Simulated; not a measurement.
# GdP: pressure against volume

The task here is to estimate one member of a computed series from the others.

Computed with an electronic-structure code (DFT r²SCAN, scalar-relativistic, unless a step's input says otherwise).

### The system as given

It takes space group Fm-3m (No. 225, cubic). The conventional cell has a = 5.740 Å, b = 5.740 Å, c = 5.740 Å, α = 90.00°, β = 90.00°, γ = 90.00°. Gd (site symmetry m-3m) is surrounded by 6 P at 2.87 Å. Around P (site symmetry m-3m) lie 6 Gd at 2.87 Å.

Coordinates:

```cif
data_structure
_symmetry_space_group_name_H-M 'P 1'
_symmetry_Int_Tables_number 1
_cell_length_a 4.0587
_cell_length_b 4.0587
_cell_length_c 4.0587
_cell_angle_alpha 60.000
_cell_angle_beta 60.000
_cell_angle_gamma 60.000
_cell_volume 47.28
loop_
_atom_site_label
_atom_site_type_symbol
_atom_site_fract_x
_atom_site_fract_y
_atom_site_fract_z
_atom_site_occupancy
Gd1 Gd 0.00000 0.00000 0.00000 1
P1 P 0.50000 0.50000 0.50000 1
```

The cell is one relaxed in the Materials Project, used as it stands.

Atoms are numbered in the order of the input: Gd1, P2.

The first run:

Contents of input.yaml:

```yaml
crystal:
  lattice:
    - [0.0, 2.8118493053, 2.8118493053]
    - [2.8118493053, 0.0, 2.8118493053]
    - [2.8118493053, 2.8118493053, 0.0]
  atoms:
    - { symbol: Gd, position: [0.0, 0.0, 0.0], spin: 7.0 }
    - { symbol: P, position: [0.5, 0.5, 0.5] }
magnetization:
  spin_polarized: true
kpoints:
  mp_grid: { grid: [12, 12, 12] }
scf:
  occupations: { method: fermi_dirac, width: 0.05 }
hamiltonian:
  xc: r2scan
  pseudopotentials: { kind: all_electron, lapw: { basis_error: 0.0005 } }
output:
  forces: true
  stress: true
  eigenvalues: true
```

Among the steps run: Volume × 0.9405, LAPW; Volume × 0.9405, PAW; Volume × 0.9405, crystal datasets; Volume × 0.98, LAPW; Volume × 0.98, PAW; Volume × 1.02, LAPW; Volume × 1.02, PAW; Volume × 1.06, LAPW; Volume × 1.06, PAW; Volume × 1.06, crystal datasets.

One of the session's tables, all rows but one given; the rest of the session is left out.

It belongs to the step «The equation of state». 

| method | volume (Å³/atom) | moment Gd1 (μB) |
| --- | --- | --- |
| LAPW | 22.232 | ? |
| LAPW | 23.166 | 7.07 |
| LAPW | 23.638 | 7.07 |
| LAPW | 24.111 | 7.07 |
| LAPW | 25.057 | 7.07 |
| PAW | 22.232 | 6.99 |
| PAW | 23.166 | 7.00 |
| PAW | 23.638 | 7.00 |
| PAW | 24.111 | 7.01 |
| PAW | 25.057 | 7.01 |
| crystal datasets | 22.232 | 6.99 |
| crystal datasets | 23.638 | 7.00 |
| crystal datasets | 25.057 | 7.01 |

Estimate the missing values for LAPW, 22.232.

**Answer.** moment Gd1 (μB): 7.06. In the column «moment Gd1 (μB)» it lies between crystal datasets, 25.057 (7.01) and LAPW, 23.166 (7.07).

To keep in mind: No U acts on the open f shell, so these are results of the method and may differ from the real material's. Warnings in the runs' records: stability check not made, gradients without spin orbit, crystal datasets made.

Timing: 13 timed runs behind this (inputs of 2 atoms) needed 16 to 82 s of wall time each (median 53 s), on one thread (processor not recorded). The program was a development build.
